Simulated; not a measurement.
A sound run on CoPtO2 (R-3m), no U (DFT, PBE, PAW with the program's default frozen-core files, scalar-relativistic):

```yaml
crystal:
  lattice:
    - [1.4122699173, 0.8153744169, 5.9393891094]
    - [-1.4122699173, 0.8153744169, 5.9393891094]
    - [0.0, -1.6307488338, 5.9393891094]
  atoms:
    - { symbol: Co, position: [0.5, 0.5, 0.5], spin: 2.0 }
    - { symbol: Pt, position: [0.0, 0.0, 0.0], spin: 0.6 }
    - { symbol: O, position: [0.88775597, 0.88775597, 0.88775597] }
    - { symbol: O, position: [0.11224403, 0.11224403, 0.11224403] }
magnetization:
  spin_polarized: true
kpoints:
  mp_grid: { grid: [12, 12, 12] }
scf:
  occupations: { method: fermi_dirac, width: 0.05 }
hamiltonian:
  xc: pbe
  pseudopotentials: { kind: paw }
output:
  forces: true
  stress: true
  eigenvalues: true
  hubbard: { sites: [{ species: Co, l: d }, { species: Pt, l: d }] }
  populations: true
```

It converged in 13 iterations. The moments died out: the run ends unmagnetised. Pressure 6.33 GPa.

The input is then changed, output keys apart:

```diff
+basis:
+  xc_grid: 3
```

What happens?

Self-consistency was reached. Free energy -18782.4051 eV against -18782.4051 eV, cell moment 0.00 μB, pressure 6.32 GPa. The change did no harm here: the energy is that of the sound run to 1 meV per atom.
```
basis.fft_grid_basis auto: the FFT boxes are laid along the combinations [[1, 0, -1], [0, 1, -1], [0, 0, 1]] of the cell's own vectors, 2.825, 2.825 and 6.159 Å long. The dense box has 20×20×45 points. Along the cell's own vectors, as sized, it would have 45×45×45, 5.06 times as many. Of the 12 symmetry operations that the crystal satisfies within crystal.symmetry.tolerance (time reversal apart; o …
Engine: dft
Pseudopotentials: kind: paw
Pseudopotential: Co, paw, valence charge 17, recommended cutoff 420 eV (normal), Co.paw
Pseudopotential: Pt, paw, valence charge 18, recommended cutoff 420 eV (normal), Pt.paw
Pseudopotential: O, paw, valence charge 6, recommended cutoff 420 eV (normal), O.paw
Functional definition: PBE
  parameter kappa = 0.804
  parameter beta = 0.06672455060314922
  exchange = pbe_x(kappa = kappa, mu = beta*pi^2/3)
  correlation = pbe_c(beta = beta)
Crystal: 4 atoms, lattice volume = 41.036 Å³
Basis set: ecut = 420 eV, 805 PW (Γ), FFT grids on a1−a3, a2−a3, a3, exchange–correlation on 60×60×135 points (27 copies of the dense FFT grid, shifted against one another)
Bands: 30, of which v1, the nominal top of the filled ones, is band 24 counted from 1 (23 counted from 0)
Symmetry: 12 space group operations
Space group: R-3m (ITA 166), of the structure as read, at distance tolerance 3.4e-5 Å
Magnetic group: BNS 166.97 (UNI 1327), of the structure as read, at distance tolerance 3.4e-5 Å
[...]
--- Stress (GPa, compression-positive) ---
        6.139169       0.000000       0.000000
        0.000000       6.139169       0.000000
        0.000000       0.000000       6.696590
  P = ⅓ Tr σ = 6.3250 GPa (63.250 kbar)
--- Band table (eV; the first three rows and the last of 378) ---
  k-point 0 ↑: bands = ["-82.1227", "-79.0922", "-42.3771", "-42.3771", "-42.3475", "-36.7156", "-36.0176", "-36.0176", "-5.0619", "-3.1267", "6.8915", "9.4991", "10.0394", "10.0394", "11.9916", "13.2518", "13.2518", "13.3754", "13.3754", "14.6612", "14.6612", "14.9850", "14.9850", "15.0833", "18.4858", "18.4858", "19.3588", "22.0882", "25.5643", "28.1701"]
  k-point 1 ↑: bands = ["-82.1216", "-79.0917", "-42.3824", "-42.3784", "-42.3467", "-36.7134", "-36.0372", "-36.0225", "-4.9802", "-3.1200", "6.9963", "9.6952", "9.8027", "10.0779", "12.1928", "12.8063", "13.0076", "13.2921", "13.5653", "14.5708", "14.6960", "14.9593", "15.1280", "15.1284", "18.3241", "18.4211", "19.4737", "22.5112", "25.7585", "28.5164"]
  k-point 2 ↑: bands = ["-82.1186", "-79.0903", "-42.3967", "-42.3817", "-42.3444", "-36.7070", "-36.0905", "-36.0357", "-4.7483", "-3.1041", "7.2809", "9.3467", "10.1839", "10.1849", "11.9103", "12.4751", "12.5511", "13.1084", "14.0501", "14.1679", "14.6940", "14.9802", "15.2904", "15.4535", "17.9782", "18.2583", "19.7165", "23.5397", "26.3028", "29.4158"]
  k-point 188 ↓: bands = ["-82.1227", "-79.0922", "-42.3771", "-42.3771", "-42.3475", "-36.7158", "-36.0176", "-36.0176", "-4.8184", "-3.5133", "8.5210", "9.2041", "9.9531", "10.1792", "10.1792", "12.5701", "12.5701", "13.3837", "13.3837", "14.7508", "14.7508", "15.7309", "15.8313", "15.8313", "18.0617", "18.0617", "20.5750", "21.0752", "25.2891", "28.0727"]
--- Löwdin populations: 4 sites ---
  site symbol       q [e]    m [muB]
     0     Co     15.9609    -0.0000
     1     Pt     17.5405    -0.0000
     2      O      6.6477     0.0000
     3      O      6.6477     0.0000
  spilling = 0.004322 (of n_electrons = 47.000000)
```

Time and hardware: of two timed runs behind this (inputs of 4 atoms), the shorter took 9.9 s of wall time and the longer 11 s, on 2 threads of Intel Xeon 6975P-C (Granite Rapids). Launch command: `dft run input.yaml --threads 2 --pin off --max-ram 6144MiB --backend cpu --events-out ev --progress --plain --runs-dir out`. The hosts were shared with other jobs. The program was a development build.
